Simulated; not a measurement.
**¹⁷O NMR of the central transition in PH6NO4**

Cell: a Materials Project structure (computed, not necessarily an observed phase), taken as it stands.

```
H P N O
1.0
    -3.86836    3.86836    3.51774
     3.86836   -3.86836    3.51774
     3.86836    3.86836   -3.51774
H P N O
12 2 2 8
Direct
  0.32500 0.73257 0.38167
  0.39910 0.51743 0.09242
  0.35090 0.94332 0.61833
  0.42500 0.30667 0.90758
  0.05668 0.67500 0.40758
  0.48257 0.57500 0.88167
  0.26743 0.64910 0.59242
  0.69332 0.60090 0.11833
  0.37500 0.99100 0.11600
  0.87500 0.25900 0.88400
  0.74100 0.62500 0.61600
  0.00900 0.12500 0.38400
  0.75000 0.25000 0.50000
  0.00000 0.00000 0.00000
  0.25000 0.75000 0.50000
  0.50000 0.50000 0.00000
  0.53012 0.98599 0.26934
  0.03336 0.26401 0.04413
  0.71664 0.26078 0.73066
  0.21988 0.98922 0.95587
  0.73922 0.46988 0.45587
  0.73599 0.78012 0.76934
  0.01401 0.28336 0.54413
  0.01078 0.96664 0.23066
```

Atoms are numbered from 1 in the order listed; like atoms form one site, named after its first atom.

Computed with an electronic-structure code: DFT, PBE, plane waves and PAW, scalar-relativistic, 420 eV cutoff, Γ-centred 4×4×4 k-points, Fermi–Dirac smearing 0.02 eV.

¹⁷O has I = 5/2 and Q = -25.58 mb (Pyykkö 2018); at 23.5 T its Larmor frequency is ν₀ = 135.7 MHz. Only the quadrupole interaction is simulated: positions count from each site's isotropic chemical shift, and J coupling is left out, as are shift anisotropy and dipolar coupling, which fast spinning averages.

Question: Give C_Q, η, the quadrupolar product P_Q = |C_Q|(1 + η²/3)^½, the second-order isotropic shift and the breadth of the pattern (fast magic-angle spinning) for each O site.

Answer: 

```tsv
site	first shell	C_Q (MHz)	η	P_Q (MHz)	δ_QIS (ppm)	breadth (kHz)
O	1 H at 1.21 Å, 1 P at 1.56 Å, angle 116°	-5.92	0.58	6.24	-12.7	3.99
```

δ_QIS = −(ν_Q²/30ν₀²)[I(I+1) − 3/4](1 + η²/3) × 10⁶ ppm with ν_Q = 3|C_Q|/[2I(2I−1)]; it falls as 1/B₀² in ppm, and the breadth as 1/B₀ in kHz.

Hardware: 1 thread of Arm Neoverse V2 (aarch64; 8 cores open to the job, memory cap 2.5 GiB, no GPU), a shared host with a load of 0.9 a core. Wall time 22 s, CPU time 22 s, peak memory 0.47 GiB.
